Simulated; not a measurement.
**TlF across functionals**

```yaml
crystal:
  lattice:
    - [-1.88550, 1.88550, 3.05750]
    - [1.88550, -1.88550, 3.05750]
    - [1.88550, 1.88550, -3.05750]
  atoms:
    - { symbol: Tl, position: [0.00000, 0.00000, 0.00000] }
    - { symbol: F, position: [0.50000, 0.50000, 0.00000] }
```

Atom numbers follow the list: Tl1, F2.

The geometry is COD entry 1542071, unchecked; take it as a test cell.

No spin–orbit coupling, which matters for the heavy atoms here.

One fixed cell is solved with several functionals by LAPW (all electrons), scalar-relativistically. A positive pressure means that the functional wants a larger cell.

Sampling and basis: a Γ-centred 10×10×10 k mesh, Fermi–Dirac smearing of 0.02 eV, basis error target 0.25 meV/atom, no spin polarisation.

(1) One of the runs gave P (GPa) = 3.41, gap over the k mesh and a high-symmetry path (eV) = 1.97, lowest level at Γ above −25 eV, from the valence-band top or, without a gap, the Fermi level (eV) = -21.23. Which setting was it?
A. PBEsol
B. r²SCAN
C. LDA
D. PBE

Answers

(1) D. The full set:
```json
{"setting": "PBE", "P (GPa)": "3.41", "gap over the k mesh and a high-symmetry path (eV)": "1.97", "lowest level at Γ above −25 eV, from the valence-band top or, without a gap, the Fermi level (eV)": "-21.23"}
{"setting": "LDA", "P (GPa)": "-2.24", "gap over the k mesh and a high-symmetry path (eV)": "1.82", "lowest level at Γ above −25 eV, from the valence-band top or, without a gap, the Fermi level (eV)": "-20.82"}
{"setting": "PBEsol", "P (GPa)": "0.35", "gap over the k mesh and a high-symmetry path (eV)": "1.85", "lowest level at Γ above −25 eV, from the valence-band top or, without a gap, the Fermi level (eV)": "-21.12"}
{"setting": "r²SCAN", "P (GPa)": "1.15", "gap over the k mesh and a high-symmetry path (eV)": "2.30", "lowest level at Γ above −25 eV, from the valence-band top or, without a gap, the Fermi level (eV)": "-22.53"}
```

Time and hardware: 4 timed runs behind this (inputs of 2 atoms) took 19 to 27 s of wall time each, on one thread of Intel Xeon 6975P-C (Granite Rapids), where recorded. Launch command of the longest: `dft run input.yaml --threads 1 --pin off --max-ram 2048MiB --backend cpu --events-out ev --progress --plain --runs-dir out`. Some hosts were shared with other jobs. The program was a development build.
